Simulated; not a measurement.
**Energy and pressure of KMnP against volume, without spin**

Method: DFT PBE, scalar-relativistic, plane waves, PAW.

```
K Mn P
1.0
     4.27500    0.00000    0.00000
     0.00000    4.27500    0.00000
     0.00000    0.00000    7.66800
K Mn P
2 2 2
Direct
  0.50000 0.00000 0.64400
  0.00000 0.50000 0.35600
  0.00000 0.00000 0.00000
  0.50000 0.50000 0.00000
  0.50000 0.00000 0.18800
  0.00000 0.50000 0.81200
```

```json
{"plane-wave cutoff": "420 eV", "Γ-centred k-mesh": "8×8×6", "occupation rule": "Gaussian smearing, 0.1 eV", "spin treatment": "unpolarised"}
```

The cell is scaled evenly at fixed fractional positions, V₀ being the volume of the cell shown; start: no spin polarisation. Energies are extrapolated to zero smearing. A spin-polarised state can lie lower, at larger volumes above all.

```tsv
V/V₀	E above lowest (meV/atom)	P (GPa)
0.800	0.0	-1.8
0.860	37.9	-6.5
0.920	109.1	-9.5
0.960	169.1	-10.9
1.000	236.1	-11.9
1.040	308.2	-12.6
1.100	422.5	-13.3
1.180	580.9	-13.7
```

Cost: 8 runs of about 2 core-minutes in all, on Arm Neoverse V2 (shared hosts).